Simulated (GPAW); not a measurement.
Runs of GPAW 26.7.0 on BN. It takes space group F-43m (No. 216, cubic). The conventional cell has a = 3.626 Å, b = 3.626 Å, c = 3.626 Å, α = 90.00°, β = 90.00°, γ = 90.00°. N (site symmetry -43m) has 4 B at 1.57 Å as nearest neighbours. B (site symmetry -43m) is surrounded by 4 N at 1.57 Å. The cell is a database's computed one.

| task | level | potentials or basis | cell | k mesh | cutoff (eV) | smearing | optimizer | fmax | max steps | convergence | displacement | mesh quality | gap on the mesh (eV) | pressure (GPa) | V0 of scaled cells (Å³/atom) | relaxed volume (Å³/atom) | B0 (GPa) |
| --- | --- | --- | --- | --- | --- | --- | --- | --- | --- | --- | --- | --- | --- | --- | --- | --- | --- |
| equation of state | PBEsol+D4 | PAW data sets generated in the run's folder for this functional, pw | as given | 10 × 10 × 10 | 800 | fermi-dirac 0.05 eV | - | - | - | - | - | not flagged | - | - | (d) | - | (a) |
| relaxation of cell and atoms | PBE+D3(BJ) | GPAW PAW data sets (gpaw-data 1.2.1), pw | relaxed | 13 × 13 × 13 | 800 | fermi-dirac 0.05 eV | BFGS | 0.01 eV/Å | 40 | density=1e-05 forces=0.0001 | - | not flagged | 4.56 | 0.1 | - | 5.84 | - |
| Born charges | vdW-DF-cx | GPAW PAW data sets (gpaw-data 1.2.1), pw | atoms relaxed | 7 × 7 × 7 | 680 | fermi-dirac 0.01 eV | - | - | - | density=1e-06 eigenstates=1e-09 | 0.01 | coarse | 4.69 | - | - | - | - |
| relaxation of cell and atoms | PBE+D4 | GPAW PAW data sets (gpaw-data 1.2.1), pw | relaxed | 13 × 13 × 13 | 800 | fermi-dirac 0.05 eV | FIRE | 0.02 eV/Å | 40 | density=1e-05 forces=0.0001 | - | not flagged | 4.56 | 0.4 | - | 5.84 | - |
| band structure | PBE | SG15 ONCV 1.2, pw | as given | 10 × 10 × 10 | 1100 | fermi-dirac 0.05 eV | - | - | - | - | - | not flagged | 4.53 | -1.5 | - | - | - |
| band structure | BLYP | PAW data sets generated in the run's folder for this functional, pw | as given | 13 × 13 × 13 | 800 | fermi-dirac 0.05 eV | - | - | - | - | - | not flagged | 4.93 | 5.2 | - | - | - |
| band structure | LDA | the program's PAW data sets (release 1.2.1) made for this functional, pw | as given | 10 × 10 × 10 | 800 | fermi-dirac 0.05 eV | - | - | - | - | - | not flagged | 4.35 | -15.5 | - | - | - |
| dielectric tensor | AM05 | PAW data sets generated in the run's folder for this functional, pw | as given | 10 × 10 × 10 | 600 | fermi-dirac 0.001 eV | - | - | - | - | - | not flagged | 4.28 | - | - | - | - |
| electron localisation function | RPBE | the program's PAW data sets (release 1.2.1) made for this functional, pw | as given | 8 × 8 × 8 | 680 | fermi-dirac 0.01 eV | - | - | - | - | - | coarse | 4.50 | 0.6 | - | - | - |
| band structure | LDA | JTH PAW 2.0, LDA, pw | as given | 10 × 10 × 10 | 800 | fermi-dirac 0.05 eV | - | - | - | - | - | not flagged | 4.34 | (c) | - | - | - |
| equation of state | PBE | PAW data sets generated in the run's folder for this functional, pw | as given | 10 × 10 × 10 | 800 | fermi-dirac 0.05 eV | - | - | - | - | - | not flagged | - | - | (b) | - | 372 |

Alike in all rows: no spin polarisation.

Question: Estimate the missing entries.

Answer: (a) 395; (b) 5.96; (c) -14.8; (d) 5.81.

Caveats: some runs use coarse meshes; an odd mesh through Γ misses points on the zone boundary, where band edges often lie (some runs); the real-space grid changes only in steps as the cell moves (some runs); the cutoff is short for stress and forces, so pressures can be off by a GPa or more (some runs); the LO-TO splitting is left out (some runs); the PAW data sets were made with another functional, which shifts forces and pressure a little (some runs); so large a pressure means that the cell lies far from this level's equilibrium, or that cutoff or potentials fall short (some runs); the long-wavelength limit can be off by a per cent or two (some runs).

Not every run made on this cell is shown here.

Cost: 11 timed runs behind this (inputs of 2 atoms) took 4.6 s to 6.4 min of wall time each (median 31 s), on one thread of various Arm Neoverse and Intel Xeon processors. Of these: LDA band structure (2 runs), 16 to 19 s each; PBE band structure, 18 s; BLYP band structure, 24 s; PBE equation of state, 64 s; PBEsol+D4 equation of state, 1.8 min; PBE+D4 cell relaxation, 1.9 min. This isn't a like-for-like benchmark. The hosts were shared with other jobs, which can slow a run.
